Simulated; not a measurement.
Runs of the program on InAs. The structure is hexagonal, space group P6_3mc (No. 186). Conventional cell: a = 4.311 Å, b = 4.311 Å, c = 7.089 Å, α = 90.00°, β = 90.00°, γ = 120.00°. In (site symmetry 3m) is surrounded by 4 As at 2.64 to 2.65 Å. As (site symmetry 3m) has 4 In at 2.64 to 2.65 Å as nearest neighbours. Measurements of this composition are mostly on another form, of space group No. 216.

```tsv
level	pressure (GPa)	relaxed volume (Å³/atom)
revPBE+D4	0.0	28.44
PBEsol+D3(BJ)	0.0	27.33
RPBE+D4	0.0	28.43
RPBE+D3(BJ)	0.0	(b)
LDA	0.0	(a)
```

Alike in all rows: task relaxation of cell and atoms; potentials or basis built-in PAW; no spin polarisation; cell relaxed; k mesh 7 × 7 × 4; cutoff (eV) 420; smearing fermi-dirac 0.05 eV.

Estimate the missing entries.

(a) 27.35; (b) 25.69.

Caveats: the plane-wave basis is chosen anew once the cell has moved, so the energies of steps on either side of that aren't comparable; the PAW data sets come from PBE, with cores solved anew for the run's functional, which leaves a small shift of forces and pressure.

Runs at the PBE level aren't shown here.

Timing: 5 timed runs behind this (inputs of 4 atoms) took 20 to 36 s of wall time each (median 27 s), on 2 threads of Intel Xeon at 2.5 GHz (Skylake/Cascade Lake). For example: revPBE+D4 cell relaxation, 20 s; RPBE+D3(BJ) cell relaxation, 36 s. This isn't a like-for-like benchmark. The hosts were shared, and the program was a development build.
